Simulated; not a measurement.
# Phonon-limited resistivity of Cd2Hg (computed with an electronic-structure code)

Space group I4/mmm (No. 139), 3 atoms in the cell of the first input below: a = 5.258 Å, b = 5.258 Å, c = 5.258 Å, α = 135.04°, β = 135.04°, γ = 65.46°.

The structure comes from the Materials Project database of computed cells (whether it is a measured phase wasn't checked), relaxed without spin–orbit coupling to zero pressure (pressure 0.0 GPa with this functional, without spin–orbit coupling). Functional: PBE.

Input:

```yaml
crystal:
  lattice:
    - [-2.0103548954, 2.0103548954, 4.4233988361]
    - [2.0103548954, -2.0103548954, 4.4233988361]
    - [2.0103548954, 2.0103548954, -4.4233988361]
  atoms:
    - { symbol: Cd, position: [0.3338616251, 0.3338616251, 0.0] }
    - { symbol: Cd, position: [0.6661383749, 0.6661383749, 0.0] }
    - { symbol: Hg, position: [0.0, 0.0, 0.0] }
basis:
  ecutwfc: 420
  ecutrho_ratio: 4
kpoints:
  mp_grid: { grid: [12, 12, 12] }
hamiltonian:
  xc: pbe
scf:
  occupations: { method: methfessel_paxton, width: 0.2 }
output: {}
phonons:
  supercell: [2, 2, 2]
  qpath:
    path:
      - [[0.0, 0.0, 0.0], [0.0, 0.0, 0.5], [0.25, 0.25, 0.25], [0.0, 0.5, 0.0], [0.0, 0.0, 0.0], [0.5, 0.5, -0.5], [0.30163846, 0.69836154, -0.30163846]]
      - [[-0.30163846, 0.30163846, 0.30163846], [0.0, 0.0, 0.0]]
      - [[0.0, 0.0, 0.5], [-0.10327692, 0.10327692, 0.5]]
      - [[0.5, 0.5, -0.10327692], [0.5, 0.5, -0.5]]
    npoints: 6
  electrical_resistivity: { mesh: [24, 24, 24], temperatures: [50, 100, 200, 300, 500] }
  superconductivity: { mesh: [24, 24, 24], eliashberg_equations: false }
```

```bash
dft run input.yaml --threads 8 --pin off --max-ram 15360MiB --backend cpu --events-out ev --progress --plain --runs-dir out
```

Time: 23 min on 8 threads of Arm Neoverse V1, with other jobs on the host, peak memory 12 GiB.

λ_tr,xx from the finest mesh down: 0.820, 0.798, 0.778. The next coarser mesh moves the resistivity at 300 K by 3 % along the axis that moves most.

The run gives λ_tr,xx = 0.820 and a Drude plasma energy ħω_p,xx = 7.77 eV.

Problem. Estimate the resistivity along x at 300 K from the high-temperature formula.

Solution. ħ/τ = 2π λ_tr k_B T = 0.1332 eV and ρ = 1/(ε0 ω_p² τ) = 16.40 μΩ cm. The Boltzmann solution gives 15.89 μΩ cm, so the estimate is 3 % high.

| T (K) | ρ_xx (μΩ cm) | ρ_zz (μΩ cm) | formula, xx | R_H, field along x (10⁻¹¹ m³/C) | R_H, field along z (10⁻¹¹ m³/C) |
| --- | --- | --- | --- | --- | --- |
| 50 | 2.33 | 1.75 | 2.73 | -4.96 | -5.26* |
| 100 | 5.13 | 3.92 | 5.47 | -5.49 | -5.25* |
| 200 | 10.54 | 8.08 | 10.94 | -5.64* | -5.29* |
| 300 | 15.89 | 12.20 | 16.40 | -5.66 | -5.29* |

A star marks Hall coefficients that aren't converged: the next coarser mesh moves them by over a fifth (field along z at 300 K: -5.29 against -3.92). At 300 K the directions of the field differ by less than the mesh moves R_H. At 300 K the next coarser mesh moves R_H by up to 26 %.

A solid of this composition melts, sublimes or decomposes by about 460 K (handbook value), so the run's rows at 500 K, above that, are left out.

At 50 K the solution is 0.85 times the linear formula, and at 300 K 0.97 times. The formula is meant for temperatures above the phonon energies and for bands that vary little within k_B T.

Caveats: no spin-orbit coupling, which matters for these elements; not converged in the fine mesh; small supercell, couplings not converged in it.

Resistivity rises slightly faster than in proportion to temperature along both axes, and along x it approaches the linear formula from below. Heavy atoms and soft metallic bonding give low phonon energies, so most modes are already thermally populated well below room temperature and scattering follows their classical occupation. At 50 K the stiffer modes are partly frozen out, which lowers the resistivity below the linear estimate. The small shortfall left at 300 K probably also reflects scattering that varies over the Fermi surface, which a single averaged coupling misses.

Conduction is easier along z at every temperature, with a nearly constant ratio between the axes. This suggests an anisotropy rooted in the Fermi velocities or in the directional coupling, which the xx data alone can't separate. The negative unmarked Hall coefficients point to a predominantly electron-like response for field along x, but not to a carrier count, since several Fermi-surface sheets may contribute. Cd/Hg site disorder, plausible for two isovalent metals, would add a residual resistivity absent from these values.
